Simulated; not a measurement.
A 4-atom cell of AlGaP2 (P-4m2) from a materials database, relaxed with r2SCAN. The symmetry is P-4m2 (No. 115, tetragonal); a = 3.868 Å, c = 5.459 Å in the conventional setting, 20.42 Å³ an atom. Al is surrounded by 4 P at 2.37 Å; Ga is surrounded by 4 P at 2.37 Å; P is surrounded by 2 Al at 2.37 Å and 2 Ga at 2.37 Å.

```cif
data_structure
_symmetry_space_group_name_H-M 'P-4m2'
_symmetry_Int_Tables_number 115
_cell_length_a 3.8679
_cell_length_b 3.8679
_cell_length_c 5.4587
_cell_angle_alpha 90.000
_cell_angle_beta 90.000
_cell_angle_gamma 90.000
_cell_volume 81.67
loop_
_atom_site_label
_atom_site_type_symbol
_atom_site_symmetry_multiplicity
_atom_site_Wyckoff_symbol
_atom_site_fract_x
_atom_site_fract_y
_atom_site_fract_z
_atom_site_occupancy
Al1 Al 1 c 0.50000 0.50000 0.50000 1
Ga1 Ga 1 a 0.00000 0.00000 0.00000 1
P1 P 2 g 0.00000 0.50000 0.25019 1
```

The questions ask for values computed with an electronic-structure code on this geometry. Calculated for a static, non-magnetic cell.

(1) Is there a gap with r2SCAN, and of what kind?

(2) What does LDA give for the gap (6×6×6 mesh)?

(3) How does the gap change from r2SCAN to Hartree-Fock (4×4×4)?

(4) What fraction of exact exchange does the dielectric-dependent hybrid take (1/ε∞ of PBE, averaged over directions)?

Results:

(1) With r2SCAN the valence top lies at Γ and the conduction bottom at M–Γ (0.07 of the way from M), 1.89 eV higher; the smallest vertical gap, at Γ, is 1.98 eV.

(2) With LDA the valence top lies at Γ and the conduction bottom at M–Γ (0.07 of the way from M), 1.46 eV higher; the smallest vertical gap, at Γ–Z (0.10 of the way from Γ), is 1.53 eV. The gap differs by -0.43 eV from r2SCAN's.

(3) The Hartree-Fock gap is indirect, 7.71 eV (Γ to M), below the direct gap of 7.78 eV at Γ. The gap differs by +5.82 eV from r2SCAN's.

(4) 0.109.

Where an edge lies off the special points, it is a point of the mesh or the k point where a search put PBE's edge or least direct gap, reused for the other functionals, whose own edges may lie a little apart.

The meshes of the hybrids are coarse, so their gaps aren't converged to the digits shown.

Cost: 8 timed runs behind this (inputs of 4 atoms) took 7.4 s to 3.7 min of wall time each (median 31 s), on 2 threads of Arm Neoverse N1 or Intel Xeon Platinum 8488C (Sapphire Rapids). Among them: LDA single point, 7.4 s; PBE band structure, 12 s; r2SCAN single point, 16 s; PBE relaxation, 27 s; r2SCAN relaxation, 36 s. Launch command: `dft run input.yaml --threads 2 --pin off --max-ram 2211MiB --backend cpu --events-out ev --progress --plain --runs-dir out`. The times give a sense of scale, and aren't a controlled comparison. The hosts were shared with other jobs. The program was a development build.
